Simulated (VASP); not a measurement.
Wanted: the native input for a VASP 6.6.1 run.

| Item | Value |
| --- | --- |
| Task | electric field gradients |
| Functional | PBE |
| Potentials or basis | VASP PAW PBE potentials, release 64 (La, N) |
| Cutoff | 520 eV |
| k mesh | 7 × 7 × 8 |
| Occupations | fermi-dirac, width 0.01 eV |
| Spin | no spin polarisation |
| Dipole correction | no |
| Further INCAR settings | ALGO = Normal; EDIFF = 1e-08; NBANDS = 24 |

The structure of LaN lies in POSCAR:

```
LaN
1.0
    4.4584850000      0.0000000000      0.0000000000
    0.0000000000      4.4584850000      0.0000000000
    0.0000000000      0.0000000000      3.7561090000
La N
2 2
Direct
    0.5000000000      0.0000000000      0.2614900000
    0.0000000000      0.5000000000      0.7385100000
    0.5000000000      0.5000000000      0.0000000000
    0.0000000000      0.0000000000      0.0000000000
```

The cell comes from a database or a generator and needn't be the stable form of this composition.

One way to write it, as run:

INCAR

```
SYSTEM = LaN
ALGO = Normal ; EDIFF = 1E-8
ENCUT = 520 ; GGA = PE
ISIF = 2 ; ISMEAR = -1
LASPH = .TRUE. ; LCHARG = .FALSE.
LEFG = .TRUE. ; LREAL = .FALSE.
LWAVE = .FALSE. ; NBANDS = 24
NELM = 100 ; PREC = Accurate
SIGMA = 0.01
```

KPOINTS

```
k-points
0
G
  7 7 8
  0 0 0
```

Potentials or basis: VASP PAW PBE potentials, release 64 (La, N).

Launch:

```console
$ cat potpaw_PBE.64/La/POTCAR potpaw_PBE.64/N/POTCAR > POTCAR
$ mpirun -np 1 vasp_std > vasp.out
```

It gave:

```yaml
Pressure: -0.2 GPa
Largest_force: 0.042 eV/Å
Band_gap_on_the_k_mesh: 1.72 eV, indirect (least direct gap 1.95 eV)
```

Caveat: spin-orbit coupling is left out, which moves the levels of the heavy elements; an odd mesh through Γ misses points on the zone boundary, where band edges often lie.

It took 70 s on 1 thread of Intel(R) Xeon(R) Platinum 8488C (Sapphire Rapids), on a shared host, peak memory 0.24 GiB.
